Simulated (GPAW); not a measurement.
Crystal: ZrS.

```
Zr S
1.0
     0.00000    2.62500    2.62500
     2.62500    0.00000    2.62500
     2.62500    2.62500    0.00000
Zr S
1 1
Direct
  0.00000 0.00000 0.00000
  0.50000 0.50000 0.50000
```

| Property | Result |
| --- | --- |
| Program | GPAW 26.7.0 |
| Task | relaxation of cell and atoms |
| Functional | PBEsol |
| Dispersion | D3(BJ)+ATM |
| Potentials or basis | PAW data sets generated in the run's folder for this functional |
| Cutoff | 600 eV |
| Basis | pw |
| k mesh | 9 × 9 × 9 |
| Occupations | fermi-dirac, width 0.05 eV |
| Spin | no spin polarisation |

At the start: pressure -10.8 GPa; volume 18.09 Å³/atom.

Problem. How do energy, volume and symmetry change on relaxing?

Solution. Over 4 steps the energy falls by 49.5 meV/atom and the volume is 16.70 Å³/atom (-7.7 %); space group Fm-3m (No. 225, to 0.05 Å).

The path:
| step | energy change (eV) | largest force (eV/Å) | pressure (GPa) | volume (Å³) |
| --- | --- | --- | --- | --- |
| 1 | 0.0000 | 0.0000 | -10.76 | 36.18 |
| 2 | -0.0533 | 0.0000 | -7.70 | 35.25 |
| 3 | -0.0983 | 0.0000 | 0.95 | 33.20 |
| 4 | -0.0990 | 0.0000 | -0.06 | 33.40 |

Final structure:
```
Zr S
1.0
     0.00000    2.55616    2.55616
     2.55616    0.00000    2.55616
     2.55616    2.55616    0.00000
Zr S
1 1
Direct
  0.00000 0.00000 0.00000
  0.50000 0.50000 0.50000
```

Caveat: the real-space grid changes only in steps as the cell moves; pairwise dispersion overbinds metals, which lowers pressure and volume.

The GPAW run behind this (2 atoms in its input) took 63 s (wall time) on one thread of Arm Neoverse V2. The host was shared with other jobs, which can slow a run.
